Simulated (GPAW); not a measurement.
# Ba2NF (P4/mmm) in GPAW: equation of state

Aim: energy against volume of Ba2NF in PBE, for its equilibrium volume and stiffness.

Everything below comes from runs of GPAW 26.7.0. Logs are shortened: lines on timing, memory, paths and dates and some standing lists are left out, and cuts for length are marked. The log counts tension as positive stress, the text compression.

## (1) The structure

Symmetry: P4/mmm, No. 123, tetragonal system. Conventional cell: a = 4.108 Å, b = 4.108 Å, c = 5.599 Å, α = 90.00°, β = 90.00°, γ = 90.00°. Ba (site symmetry 4/mmm) is surrounded by 2 F at 2.80 Å and 4 N at 2.90 Å. Ba (site symmetry 4/mmm) has 2 N at 2.80 Å and 4 F at 2.90 Å as nearest neighbours. F (site symmetry 4/mmm) has 6 Ba at 2.80 to 2.90 Å as nearest neighbours. N (site symmetry 4/mmm) is surrounded by 6 Ba at 2.80 to 2.90 Å.

The cell comes from a database or a generator and needn't be the stable form of this composition.

## (2) Equation of state, PBE

The input, run.py:

```python
from ase import Atoms
from ase.eos import EquationOfState
from ase.io import Trajectory
from ase.units import GPa
from gpaw import GPAW, PW

atoms = Atoms(['Ba', 'Ba', 'F', 'N'],
              cell=[[4.108196, 0.0, 0.0],
                    [0.0, 4.108196, 0.0],
                    [0.0, 0.0, 5.598757]],
              scaled_positions=[[0.5, 0.5, 0.5],
                                [0.0, 0.0, 0.0],
                                [0.5, 0.5, 0.0],
                                [0.0, 0.0, 0.5]],
              pbc=True)

traj = Trajectory('eos.traj', 'w')
volumes, energies = [], []
for x in [0.94, 0.96, 0.98, 1.0, 1.02, 1.04, 1.06]:
    a = atoms.copy()
    a.set_cell(atoms.cell * x**(1 / 3), scale_atoms=True)
    calc = GPAW(mode=PW(800),
                xc='PBE',
                kpts={'size': (7, 7, 5), 'gamma': True},
                occupations={'name': 'fermi-dirac', 'width': 0.05},
                nbands=28,
                convergence={'density': 1e-05, 'energy': 1e-05},
                maxiter=150,
                txt=f'eos-{x:.2f}.txt')
    a.calc = calc
    energies.append(a.get_potential_energy(force_consistent=True))
    volumes.append(a.get_volume())
    p = -a.get_stress()[:3].mean() / GPa
    calc.write(f'eos-{x:.2f}.gpw')
    traj.write(a)
    print(f'{x:.2f} {volumes[-1]:10.4f} A^3 {energies[-1]:14.6f} eV {p:9.3f} GPa', flush=True)

v0, e0, B = EquationOfState(volumes, energies, eos='birchmurnaghan').fit()
print(f'V0 = {v0:.4f} A^3, E0 = {e0:.6f} eV, B0 = {B / GPa:.2f} GPa')
```

Potentials or basis: GPAW PAW data sets (gpaw-data 1.2.1), pw.

Started as:

```bash
> OMP_NUM_THREADS=1 python run.py
```

What it wrote:

```text
__  _  _
 | _ |_)|_||  |
 |__||  | ||/\| - 26.7.0

Input parameters:
  mode=PW(ecut=800.0),
  convergence={'density': 1e-05, 'energy': 1e-05},
  kpts=MonkhorstPack(size=(7, 7, 5), gamma=True),
  maxiter=150,
  nbands=28,
  occupations=Occupations(name='fermi-dirac', width=0.05),
  xc=XC(name='PBE')

Diagonalizing LCAO Hamiltonian
Converting LCAO to pw mode
   .---------.
  /|         |
 * |         |
 | |         |
 | |         |
 N |   Ba    |
 | |         |
 | .---------.
 |/    F    /
 Ba--------*

Atoms  # Å, Bohr magnetons
|   | symbol |        x |        y |        z |    initial magnetic moments |
|---|--------|----------|----------|----------|-----------------------------|
| 0 |     Ba | 2.012166 | 2.012166 | 2.742232 | ( 0.0000,  0.0000,  0.0000) |
| 1 |     Ba | 0.000000 | 0.000000 | 0.000000 | ( 0.0000,  0.0000,  0.0000) |
| 2 |      F | 2.012166 | 2.012166 | 0.000000 | ( 0.0000,  0.0000,  0.0000) |
| 3 |      N | 0.000000 | 0.000000 | 2.742232 | ( 0.0000,  0.0000,  0.0000) |

Unit cell  # Å
| periodic |        x |        y |        z |  lengths |    angles |
|----------|----------|----------|----------|----------|-----------|
|      yes | 4.024332 | 0.000000 | 0.000000 | 4.024332 | 90.000000 |
|      yes | 0.000000 | 4.024332 | 0.000000 | 4.024332 | 90.000000 |
|      yes | 0.000000 | 0.000000 | 5.484465 | 5.484465 | 90.000000 |

Number of symmetries: 16
Symmetry operations  # r_c * U_cc + t_c -> r_c
|    | kind |            matrix            |
|----|------|------------------------------|
|  0 |  E   |  1, 0, 0,  0, 1, 0,  0, 0, 1 |
|  1 |  σ   |  1, 0, 0,  0, 1, 0,  0, 0,-1 |
|  2 |  σ   |  1, 0, 0,  0,-1, 0,  0, 0, 1 |
|  3 |  C2  |  1, 0, 0,  0,-1, 0,  0, 0,-1 |
|  4 |  σ   |  0, 1, 0,  1, 0, 0,  0, 0, 1 |
|  5 |  C2  |  0, 1, 0,  1, 0, 0,  0, 0,-1 |
|  6 |  C4  |  0, 1, 0, -1, 0, 0,  0, 0, 1 |
|  7 |  S4  |  0, 1, 0, -1, 0, 0,  0, 0,-1 |
|  8 |  C4  |  0,-1, 0,  1, 0, 0,  0, 0, 1 |
|  9 |  S4  |  0,-1, 0,  1, 0, 0,  0, 0,-1 |
| 10 |  σ   |  0,-1, 0, -1, 0, 0,  0, 0, 1 |
| 11 |  C2  |  0,-1, 0, -1, 0, 0,  0, 0,-1 |
| 12 |  σ   | -1, 0, 0,  0, 1, 0,  0, 0, 1 |
| 13 |  C2  | -1, 0, 0,  0, 1, 0,  0, 0,-1 |
| 14 |  C2  | -1, 0, 0,  0,-1, 0,  0, 0, 1 |
| 15 |  i   | -1, 0, 0,  0,-1, 0,  0, 0,-1 |

BZ-sampling:
  Number of BZ points: 245
  Number of IBZ points: 30

  Monkhorst-Pack size: [7, 7, 5]
  Monkhorst-Pack shift: [0, 0, 0]

K-points  # in reciprocal-cell coordinates
|     |                                coordinates |     weight |
|-----|--------------------------------------------|------------|
|   0 | (  0.00000000,   0.00000000,   0.00000000) | 0.00408163 |
|   1 | (  0.00000000,   0.00000000,   0.20000000) | 0.00816327 |
|   2 | (  0.00000000,   0.00000000,   0.40000000) | 0.00816327 |
|   3 | (  0.14285714,   0.00000000,   0.00000000) | 0.01632653 |
|   4 | (  0.14285714,   0.00000000,   0.20000000) | 0.03265306 |
|   5 | (  0.14285714,   0.00000000,   0.40000000) | 0.03265306 |
|   6 | (  0.14285714,   0.14285714,   0.00000000) | 0.01632653 |
|   7 | (  0.14285714,   0.14285714,   0.20000000) | 0.03265306 |
|   8 | (  0.14285714,   0.14285714,   0.40000000) | 0.03265306 |
|   9 | (  0.28571429,   0.00000000,   0.00000000) | 0.01632653 |
| ... |                                            |            |
|  29 | (  0.42857143,   0.42857143,   0.40000000) | 0.03265306 |

Plane wave coefficients: 4594
Cutoff: 800.0 eV

Spin-components: 1 (collinear spins)
Bands:           28
Projectors:      22
Spin-degeneracy: 2
Datatype:        complex128

Parallelization:
  kpt:    1
  domain: 1
  band:   1

Density:
  Valence electrons: 32.0
  Components: 1
  Grid points: [27 27 36]
  Charge: 0.0  # |e|

Potential:
  Grid points: [27 27 36]

species:
  Ba:
    name:    Barium
    Z:       56.0
    valence: 10
    core:    46
    charge:  0.0  # [|e|]
    compensation charges:
      type: gauss
      rc: 0.37  # [Å]
      lmax: 2
    cutoffs:
      filter: 2.06  # [Å]
      core: 2.33  # [Å]
    projectors
    | kind |    occ | energy [eV] | rcut [Å] |
    |------|--------|-------------|----------|
    |   5s |  2.000 |     -33.644 |    1.164 |
    |   6s |  2.000 |      -3.229 |    1.164 |
    |   5p |  6.000 |     -18.744 |    1.164 |
    |    p |        |       0.000 |    1.164 |
    |    d |        |       0.000 |    1.164 |
    |    d |        |      27.211 |    1.164 |

    Using partial waves for Ba as LCAO basis

  F:
    name:    Fluorine
    Z:       9.0
    valence: 7
    core:    2
    charge:  0.0  # [|e|]
    compensation charges:
      type: gauss
      rc: 0.20  # [Å]
      lmax: 2
    cutoffs:
      filter: 1.14  # [Å]
      core: 0.74  # [Å]
    projectors
    | kind |    occ | energy [eV] | rcut [Å] |
    |------|--------|-------------|----------|
    |   2s |  2.000 |     -29.898 |    0.635 |
    |   2p |  5.000 |     -11.110 |    0.635 |
    |    s |        |      -2.687 |    0.635 |
    |    p |        |      16.102 |    0.635 |
    |    d |        |       0.000 |    0.635 |

    Using partial waves for F as LCAO basis

  N:
    name:    Nitrogen
    Z:       7.0
    valence: 5
    core:    2
    charge:  0.0  # [|e|]
    compensation charges:
      type: gauss
      rc: 0.18  # [Å]
      lmax: 2
    cutoffs:
      filter: 1.11  # [Å]
      core: 0.96  # [Å]
    projectors
    | kind |    occ | energy [eV] | rcut [Å] |
    |------|--------|-------------|----------|
    |   2s |  2.000 |     -18.583 |    0.603 |
    |   2p |  3.000 |      -7.089 |    0.529 |
    |    s |        |       8.629 |    0.603 |
    |    p |        |      20.123 |    0.529 |
    |    d |        |       0.000 |    0.577 |

    Using partial waves for N as LCAO basis

Reference energy: -446751.487312  # eV

eigensolver:
  PPCG
  Converge bands: occupied
  niter=2

density mixing:
  MSR1-Mixer
  Pratt-step length: 0.05
  Maximum mixing coefficient: 0.75
  Old densities: 10
  SVD Regularization: 0.005
  Good broyden scale: 1.0
  Trust region scale: 1.0
  Backstep threshold: 4.0
  History deletion threshold: 6.0
  Fourier metric: weight=20.0, sigma=0.015

occupation numbers:
  Fermi-Dirac:
    width: 0.0500  # eV

poisson solver:
  ecut: 6400.0  # eV

xc functional:
  name: PBE with 2 nearest neighbor stencil

convergence criteria:
[... 6 lines left out ...]
|iter     | |      energy | eigst |  dens |
|---------|-|-------------|-------|-------|
|iter:   1| |  -24.547084 | +0.09 |       |
|iter:   2| |  -23.026554 | -1.78 | -0.89 |
|iter:   3| |  -20.378589 | -0.97 | -0.96 |
|iter:   4| |  -20.172441 | -1.77 | -1.34 |
|iter:   5| |  -20.150095 | -2.18 | -1.46 |
|iter:   6| |  -20.062328 | -2.67 | -1.67 |
|iter:   7| |  -20.062878 | -4.28 | -2.27 |
|iter:   8| |  -20.063379 | -5.03 | -2.73 |
|iter:   9| |  -20.063258 | -5.47 | -3.17 |
|iter:  10| |  -20.063296c| -6.62 | -3.55 |
|iter:  11| |  -20.063298c| -7.67c| -4.52 |
|iter:  12| |  -20.063295c| -7.86c| -4.64 |
|iter:  13| |  -20.063294c| -8.65c| -5.63c|

Converged in 13 steps
Energy contributions relative to reference atoms: (reference = -446751.487312)

Energy contributions:
  Kinetic:          25.929524
  Coulomb:         -19.423293
  Zero:              0.073414
  External:          0.000000
  Xc:              -26.638333
  Entropy:          -0.009212
  Spinorbit:         0.000000
  ----------------------------
  Free energy:     -20.067900
  Extrapolated:    -20.063294

dipole moment: (-34.362068, -34.362068, -49.544852)  # |e|*Ang

Fermi level: 8.891
Eigenvalues  # (at kpt = [0.000, 0.000, 0.000])
| band index |      eig [eV] | occ [0-2] |
|------------|---------------|-----------|
|          0 |       -19.649 |     2.000 |
|        ... |               |           |
|          6 |        -3.688 |     2.000 |
|          7 |        -3.118 |     2.000 |
|          8 |        -3.118 |     2.000 |
|          9 |        -2.761 |     2.000 |
|         10 |         2.062 |     2.000 |
|         11 |         2.062 |     2.000 |
|         12 |         2.461 |     2.000 |
|         13 |         8.472 |     2.000 |
|         14 |         8.926 |     0.658 |
|         15 |         8.926 |     0.658 |
|         16 |         8.948 |     0.481 |
|         17 |         9.280 |     0.001 |
|         18 |        11.276 |     0.000 |
|         19 |        11.276 |     0.000 |
|         20 |        11.777 |     0.000 |
|         21 |        12.984 |     0.000 |
|        ... |               |           |
|         27 |        16.257 |     0.000 |

No gap
No difference between direct/indirect transitions

Stress tensor  # eV/Ang^3
|         x |         y |         z |
|-----------|-----------|-----------|
| -0.017148 |  0.000000 |  0.000000 |
|  0.000000 | -0.017148 |  0.000000 |
|  0.000000 |  0.000000 | -0.018278 |

# Writing to eos-0.94.gpw (mode='')
```

Run time: 3.7 min. Hardware: 1 thread of AMD EPYC 9B45 (Zen 5), shared host; peak memory 0.48 GiB.

Results:

| Property | Result |
| --- | --- |
| Equilibrium volume | 23.55 Å³/atom |
| Bulk modulus at fixed shape and positions | 50 GPa |
| Pressure derivative of the bulk modulus | 4.3 |

Energy against volume, from the lowest point:
| volume (Å³/atom) | energy (meV/atom) |
| --- | --- |
| 22.206 | 13.20 |
| 22.678 | 5.35 |
| 23.150 | 1.07 |
| 23.623 | 0.00 |
| 24.095 | 1.83 |
| 24.568 | 6.29 |
| 25.040 | 13.02 |

Caveat: the cell was scaled at fixed shape and fractional positions, which overstates the stiffness of a crystal with free parameters, most of all of layers and chains. Spin-orbit coupling is left out, which matters for the levels of Ba.
